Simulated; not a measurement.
Input deck for the program, then the block of the output on the nuclei.

The start is a computed structure from the Materials Project (it need not be an observed phase).

```yaml
crystal:
  lattice:
    - [5.1539878368, 0.0, 0.0]
    - [0.0, 5.22810872, 0.0]
    - [-0.8738660202, 0.0, 5.2575678148]
  atoms:
    - { symbol: Zr, position: [0.72369083, 0.95785343, 0.79040241] }
    - { symbol: Zr, position: [0.72369083, 0.54214657, 0.29040241] }
    - { symbol: Zr, position: [0.27630917, 0.45785343, 0.70959759] }
    - { symbol: Zr, position: [0.27630917, 0.04214657, 0.20959759] }
    - { symbol: O, position: [0.0692086, 0.16628806, 0.84382813] }
    - { symbol: O, position: [0.0692086, 0.33371194, 0.34382813] }
    - { symbol: O, position: [0.55069697, 0.25742044, 0.02139567] }
    - { symbol: O, position: [0.44930303, 0.75742044, 0.47860433] }
    - { symbol: O, position: [0.55069697, 0.24257956, 0.52139567] }
    - { symbol: O, position: [0.44930303, 0.74257956, 0.97860433] }
    - { symbol: O, position: [0.9307914, 0.66628806, 0.65617187] }
    - { symbol: O, position: [0.9307914, 0.83371194, 0.15617187] }
kpoints:
  mp_grid: { grid: [5, 5, 5] }
scf:
  occupations: { method: fermi_dirac, width: 0.02 }
hamiltonian:
  xc: pbe
  pseudopotentials: { kind: paw }
output:
  forces: true
  stress: true
  populations: true
  efg:
    quadrupole_moments_barn: { Zr: -0.176, O: -0.02558 }
    contact_densities: true
relax:
  f_tol: 0.02
  max_steps: 60
```

```sh
dft run input.yaml --threads 1 --pin off --max-ram 3072MiB --backend cpu --events-out ev --progress --plain --runs-dir out
```

The run relaxes the ions first, and the block belongs to the relaxed positions.

Of the output, the block on the nuclei alone is shown; the set-up, the SCF iterations, energies, forces and stress are cut. One atom of each set with nearly equal values is shown.

```
--- PAW observables at the nuclei: V_zz in 10²¹ V/m², potentials from the cell's mean, atoms counted from 1 ---
  atom   1  Zr V_zz =    +5.462711   η = 0.0895   by run symmetry: allowed   C_q = -23.2474 MHz
            electrostatic potential = -5925.317700 V   contact ρ = 490527.916166 e/Å³
  atom   5  O  V_zz =    +1.109826   η = 0.6819   by run symmetry: allowed   C_q = -0.6865 MHz
            electrostatic potential = -627.734374 V   contact ρ = 2156.841733 e/Å³
  atom   7  O  V_zz =    +1.108057   η = 0.7444   by run symmetry: allowed   C_q = -0.6854 MHz
            electrostatic potential = -627.270807 V   contact ρ = 2156.546788 e/Å³
```

The relaxation (3 steps) took 56 s of wall time (56 s of CPU time) and 0.57 GiB at its peak, on 1 thread of Arm Neoverse V1 (aarch64; 8 cores open to the job, memory cap 3.0 GiB, no GPU), a shared host with a load of 0.4 a core.

Without spin–orbit coupling (the program notes it for Zr) the gradients can shift by some per cent, and by up to a factor of two, as the program warns.
